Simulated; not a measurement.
# TiRh: course of a relaxation

All numbers below come from an electronic-structure code, DFT PBEsol, scalar-relativistic, plane waves, PAW. Settings: 420 eV cutoff, 18×18×16 k-mesh, Gaussian smearing of 0.10 eV, no spin polarisation.

What was changed: biaxial strain in the a-b plane, c and atoms relaxed: +2.0 %.

Command:

```bash
dft run input.yaml --threads 1 --pin off --max-ram 2560MiB --backend cpu --events-out ev --progress --plain --runs-dir out
```

Input:

```yaml
crystal:
  lattice:
    - [2.9848774281, 0.0, 0.0]
    - [0.0, 2.9848774281, 0.0]
    - [0.0, 0.0, 3.329768708]
  atoms:
    - { symbol: Ti, position: [0.5, 0.5, 0.5] }
    - { symbol: Rh, position: [0.0, 0.0, 0.0] }
basis:
  ecutwfc: 420
kpoints:
  mp_grid: { grid: [18, 18, 16] }
hamiltonian:
  xc: pbesol
scf:
  occupations: { method: gaussian, width: 0.1 }
output:
  forces: true
  stress: true
  eigenvalues: true
relax:
  adjacent_minimum: "off"
  f_tol: 0.008
  max_steps: 40
  cell: { stress_tol: 0.015, fix: [a, b, gamma] }
```

F is the free energy. Steps run on the plane waves of an earlier cell, but the last one, and at times one on the way, on a freshly chosen basis, so a repeated geometry can differ a little in energy. The held parts of the cell keep their stress, so P needn't end at zero.

Steps:

| step | F − F(1) (eV) | largest force component (eV/Å) | V (Å³/atom) | P (GPa) |
| --- | --- | --- | --- | --- |
| 1 | 0.0000 | 0.000 | 14.833 | -5.21 |
| 2 | -0.0051 | 0.000 | 14.543 | -1.28 |
| 3 | -0.0054 | 0.000 | 14.598 | -2.06 |
| 4 | -0.0054 | 0.000 | 14.596 | -2.03 |
| 5 | -0.0052 | 0.000 | 14.596 | -2.03 |

Relaxed structure:

```yaml
crystal:
  lattice:
    - [2.98488, 0.00000, 0.00000]
    - [0.00000, 2.98488, 0.00000]
    - [0.00000, 0.00000, 3.27653]
  atoms:
    - { symbol: Ti, position: [0.50000, 0.50000, 0.50000] }
    - { symbol: Rh, position: [0.00000, 0.00000, 0.00000] }
```

It takes space group P4/mmm (No. 123, tetragonal). The conventional cell has a = 2.985 Å, b = 2.985 Å, c = 3.277 Å, α = 90.00°, β = 90.00°, γ = 90.00°. Ti (site symmetry 4/mmm) has 8 Rh at 2.67 Å and 4 Ti at 2.98 Å as nearest neighbours. Rh (site symmetry 4/mmm) is surrounded by 8 Ti at 2.67 Å and 4 Rh at 2.98 Å.

The run converged. The run took 55 s on 1 thread of Arm Neoverse V2, on a shared host, peak memory 0.53 GiB.